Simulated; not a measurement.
## Replacing Zn by Mg in NaZnAs

```
CELL_PARAMETERS angstrom
4.37774 0.00000 0.00000
0.00000 4.37774 0.00000
0.00000 0.00000 7.06663
ATOMIC_POSITIONS crystal
As 0.25000 0.25000 0.21441
As 0.75000 0.75000 0.78559
Zn 0.75000 0.25000 0.00000
Zn 0.25000 0.75000 0.00000
Na 0.25000 0.25000 0.63048
Na 0.75000 0.75000 0.36952
```

All energies were calculated with an electronic-structure code (r2SCAN; 500 eV; 6×6×4 Γ-centred mesh; gaussian occupations of width 0.118 eV). Spin: none. Single points at fixed atoms.

Now every Zn is replaced by Mg on the same fractional sites, and the cell goes from 22.57 to 22.92 Å³ an atom (a = 4.400 Å, b = 4.400 Å, c = 7.103 Å, α = 90.00°, β = 90.00°, γ = 90.00°; 6×6×4 Γ-centred mesh, fermi-dirac occupations of width 0.100 eV).

How do gap, charges, pressure and binding respond?

The runs give:

| quantity | NaZnAs | NaMgAs |
| --- | --- | --- |
| gap on the mesh (eV) | 0.55 | 1.69 |
| pressure (GPa) | -4.6 | 0.0 |
| formation energy (eV/atom) | -0.485 | -0.791 |

Mean Bader charges in e: Zn +0.52 becomes Mg +1.58; As -1.36 → -2.41, Na +0.84 → +0.83. Mg is less electronegative than Zn (Pauling 1.31 against 1.65); its site ends 1.06 e more positive, though valence and size count here beside electronegativity, and the As atoms together take up most of the change. The gap on the mesh goes from 0.55 to 1.69 eV. At these unrelaxed cells the formation energy of NaMgAs is the lower, by 0.31 eV an atom.

Origins: NaZnAs, a known structure type with other elements put in, at an estimated volume; NaMgAs, a database entry at a slightly scaled volume. An invented cell need not be a known compound.

Caveats: atoms and cells are not relaxed; pressure is positive in compression; a dash marks a value that doesn't apply or isn't given.

Cost: of two timed runs behind this (inputs of 6 atoms), the shorter needed 83 s of wall time and the longer 85 s, on one thread (processor not recorded). The program was a development build.
